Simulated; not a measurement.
Runs of the program on SnAs. It takes space group Fm-3m (No. 225, cubic). The conventional cell has a = 5.681 Å, b = 5.681 Å, c = 5.681 Å, α = 90.00°, β = 90.00°, γ = 90.00°. Sn (site symmetry m-3m) is surrounded by 6 As at 2.84 Å. As (site symmetry m-3m) has 6 Sn at 2.84 Å as nearest neighbours.

```csv
task,level,cell,cutoff (eV),smearing,empty bands summed for spectra up to,optics k mesh,broadening,pressure (GPa),relaxed volume (Å³/atom)
relaxation of cell and atoms,BLYP,relaxed,-,fermi-dirac 0.05 eV,-,-,-,0.0,26.51
relaxation of cell and atoms,revPBE+D3(BJ),relaxed,-,fermi-dirac 0.05 eV,-,-,-,0.0,(a)
band structure,LDA,as given,228,fermi-dirac 0.05 eV,-,-,-,-0.3,-
band structure,revPBE,as given,227,fermi-dirac 0.05 eV,-,-,-,6.1,-
```

Alike in all rows: potentials or basis all-electron LAPW, scalar-relativistic; no spin polarisation; k mesh 8 × 8 × 8; basis error allowed 0.001 eV/atom.

Task: Fill in the values left out.

Result: (a) 23.03.

Caveats: the volume moved by over 15 % (some runs); the volume moved by +16 % from the deposited cell, more than functionals usually miss (some runs).

Runs at the PBE level aren't shown here.

Wall times with 2 atoms in the input: LDA band structure, 5.6 s; revPBE band structure, 6.3 s; BLYP cell relaxation, 18 s; revPBE+D3(BJ) cell relaxation, 25 s. They ran on one thread of various AMD EPYC and Arm Neoverse processors. This isn't a like-for-like benchmark. The hosts were shared with other jobs. The program was a development build.
